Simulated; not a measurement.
Runs of the program on TiS. It takes space group P-6m2 (No. 187, hexagonal). The conventional cell has a = 3.267 Å, b = 3.267 Å, c = 3.217 Å, α = 90.00°, β = 90.00°, γ = 120.00°. Ti (site symmetry -6m2) has 6 S at 2.48 Å as nearest neighbours. S (site symmetry -6m2) is surrounded by 6 Ti at 2.48 Å. The cell comes from a database or a generator and needn't be the stable form of this composition.

```csv
task,level,potentials or basis,spin,cell,k mesh,cutoff (eV),smearing,points for each segment of the path,other keys,mesh quality,gap on the mesh (eV),pressure (GPa),largest force (eV/Å)
density of states,B3LYP,PseudoDojo standard (PBE files),off,volume scaled by 0.88,6 × 6 × 6,700,fermi-dirac 0.05 eV,-,basis.ecutwfc = 700 eV; …,coarse,none,28.4,-
band structure,r2SCAN+D4,built-in PAW,"SOC, no magnetisation","atoms moved at random, drawn with an rms of 0.05 Å",7 × 7 × 6,500,methfessel-paxton 0.01 eV,14,hamiltonian.pseudopotentials = kind paw_fr; …,not flagged,none,-1.4,0.56
atomic charges,r2SCAN+D3(BJ)-ATM,PseudoDojo standard (PBEsol files),off,as given,9 × 9 × 8,1143,gaussian 0.1 eV,-,-,not flagged,none,(a),-
single point,RPBE+D4,PseudoDojo standard (PBEsol files),"collinear, ferromagnetic start",cell strained at random at fixed volume,7 × 7 × 6,1143,tetrahedron,-,-,not flagged,none,-4.9,0.04
projected density of states,HSE06+D3(BJ)-ATM,built-in PAW earlier set,off,as given,5 × 5 × 5,740,cold 0.15 eV,-,-,coarse,none,-10.3,-
```

Question: Estimate the missing entries.

Answer: (a) -3.2.

Caveats: some runs use coarse meshes; pairwise dispersion overbinds metals, which lowers pressure and volume (some runs); the potentials were made for another functional, which shifts forces and pressure (some runs); the thresholds are loose for stress (some runs); the PAW data sets come from PBE, with cores solved anew for the run's functional, which leaves a small shift of forces and pressure (some runs); the pressure holds a Pulay correction of +14.3 GPa for the finite cutoff (some runs); the cutoff lies under the one recommended for these potentials (some runs); the meta-GGA runs on potentials made for a GGA (some runs).

A gap of «none» marks a metal or a gap under the smearing width.

Runs at the PBE level aren't shown here.

Time and hardware: 5 timed runs behind this (inputs of 2 atoms) took 22 to 98 s of wall time each (median 52 s), on one thread of Arm Neoverse V1. Among them: RPBE+D4 single point, 97 s; r2SCAN+D4 band structure with spin-orbit coupling, 98 s. Launch command: `dft run input.yaml --threads 1 --pin off --max-ram 2560MiB --backend cpu --events-out ev --progress --plain --runs-dir out`. This isn't a like-for-like benchmark. The hosts were shared, and the program was a development build.
